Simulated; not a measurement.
# RbBiS2: an axial (c/a) deformation path

An exercise on one series of results from a longer session: the logs are not shown, and one member is left open.

Program: an electronic-structure code. Level of theory: DFT PBE, scalar-relativistic, plane waves, PAW. These are calculated values, not measurements.

### The structure to begin with

The structure is trigonal, space group R-3m (No. 166). The conventional cell has a = 4.155 Å, b = 4.155 Å, c = 23.142 Å, α = 90.00°, β = 90.00°, γ = 120.00°. Rb (site symmetry -3m) has 6 S at 3.33 Å as nearest neighbours. Bi (site symmetry -3m) has 6 S at 2.86 Å as nearest neighbours. S (site symmetry 3m) is surrounded by 3 Bi at 2.86 Å and 3 Rb at 3.33 Å.

Structure file:

```cif
data_structure
_symmetry_space_group_name_H-M 'P 1'
_symmetry_Int_Tables_number 1
_cell_length_a 8.0783
_cell_length_b 8.0783
_cell_length_c 8.0783
_cell_angle_alpha 29.808
_cell_angle_beta 29.808
_cell_angle_gamma 29.808
_cell_volume 115.36
loop_
_atom_site_label
_atom_site_type_symbol
_atom_site_fract_x
_atom_site_fract_y
_atom_site_fract_z
_atom_site_occupancy
Rb1 Rb 0.50000 0.50000 0.50000 1
Bi1 Bi 0.00000 0.00000 0.00000 1
S1 S 0.73385 0.73385 0.73385 1
S2 S 0.26615 0.26615 0.26615 1
```

The structure comes from the Materials Project (structure only).

Set-up of the first run:

Input file input.yaml:

```yaml
crystal:
  lattice:
    - [2.0777462497, 1.1995873565, 7.7138507883]
    - [-2.0777462497, 1.1995873565, 7.7138507883]
    - [0.0, -2.3991747131, 7.7138507883]
  atoms:
    - { symbol: Rb, position: [0.5, 0.5, 0.5] }
    - { symbol: Bi, position: [0.0, 0.0, 0.0] }
    - { symbol: S, position: [0.73384964, 0.73384964, 0.73384964] }
    - { symbol: S, position: [0.26615036, 0.26615036, 0.26615036] }
basis:
  ecutwfc: 420
kpoints:
  mp_grid: { grid: [6, 6, 6] }
hamiltonian:
  xc: pbe
scf:
  occupations: { method: gaussian, width: 0.1 }
output:
  forces: true
  stress: true
  eigenvalues: true
```

On the command line:

```sh
$ dft run input.yaml --threads 1 --pin off --max-ram 1228MiB --backend cpu --events-out ev --progress --plain --runs-dir out
```

Steps of the session up to this table: A first look at the start; Zero of the scan; Point ρ = 0.850; Point ρ = 1.200; At ρ = 0.920; ρ = 1.100; Point ρ = 0.960; At ρ = 1.050; At ρ = 0.800; Point ρ = 1.300.

One of the session's tables, all rows but one given; the rest of the session is left out.

It belongs to the step «The scan collected». 

```
    ρ  ΔE (meV/atom)  pressure (GPa)  gap on the mesh (eV)
0.800           88.6             0.4                  0.75
0.850           50.1             0.7                  0.83
0.920              ?               ?                     ?
0.960            2.9             1.0                  1.23
1.000            0.0             1.0                  1.39
1.050            7.5             1.0                  1.57
1.100           27.5             0.9                  1.68
1.200          103.5             0.6                  1.80
1.300          223.9             0.3                  1.45
```

**Question.** Estimate the row for ρ = 0.920.

Worked estimate for «ΔE (meV/atom)». A straight line through the neighbours (0.850, 50.1) and (0.960, 2.9) gives 50.1 + (2.9 − 50.1) × (0.920 − 0.850) / (0.960 − 0.850) = 20.1; a parabola fitted to 4 rows on both sides gives 13.9.

The run gave: ΔE (meV/atom): 13.6; pressure (GPa): 1.0; gap on the mesh (eV): 1.06. In «ΔE (meV/atom)» the line misses by +6.5 and the parabola by +0.3.

Timing: 9 of the runs behind this (PBE single point; inputs of 4 atoms) took 5.4 to 6.1 s of wall time each (median 5.6 s), on one thread (processor not recorded). The program was a development build.
